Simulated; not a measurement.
## Structures of Na2S: which is lowest?

Plane-wave DFT with scalar-relativistic PAW potentials, cutoff 420 eV, Γ-centred meshes chosen by cell and gap, Gaussian smearing with energies taken to zero width. Every cell was relaxed (cell and atoms) in a run of its own, within the symmetry of its start. Functional: PBE.

Relaxed structures (starts from databases or built by putting these elements on another compound's sites):
A. Pnma, 12 atoms in the computed cell, a = 7.167 Å, b = 4.331 Å, c = 8.406 Å; sites (symmetry × multiplicity) Na .m. × 4 + .m. × 4, S .m. × 4; start: database
B. Fm-3m, 3 atoms in the computed cell, a = 6.567 Å; sites (symmetry × multiplicity) Na -43m × 8, S m-3m × 4; start: database
C. P6_3/mmc, 6 atoms in the computed cell, a = 4.664 Å, c = 6.636 Å; sites (symmetry × multiplicity) Na -3m. × 2 + -6m2 × 2, S -6m2 × 2; start: database

**Question.** Rank them by energy. Could pressure change the order?

**Answer.**
```csv
structure,group,E − E(lowest) (meV/atom),V (Å³/atom),gap on mesh (eV)
B,Fm-3m,0.0,23.60,2.45
A,Pnma,39,21.75,2.14
C,P6_3/mmc,103,20.83,1.68
```

B is lowest, 39 meV/atom under A. A is denser by 1.86 Å³/atom, so pressure favours it: ΔE/ΔV, with ΔE in eV and 1 eV/Å³ = 160.2 GPa, gives about 3.4 GPa for equal enthalpy if both cells were rigid, a rough figure since the two compress differently. Other structures may lie lower than all of these, and vibrations aren't counted.

Run times: 3 timed runs behind this (PBE cell relaxation; inputs of 3 to 12 atoms) took 2.5 to 91 s of wall time each, on 1 to 4 threads of various Arm Neoverse and Intel Xeon processors. Launch command of the longest: `dft run input.yaml --threads 2 --pin off --max-ram 5120MiB --backend cpu --events-out ev --progress --plain --runs-dir out`. The hosts were shared, and the program was a development build.
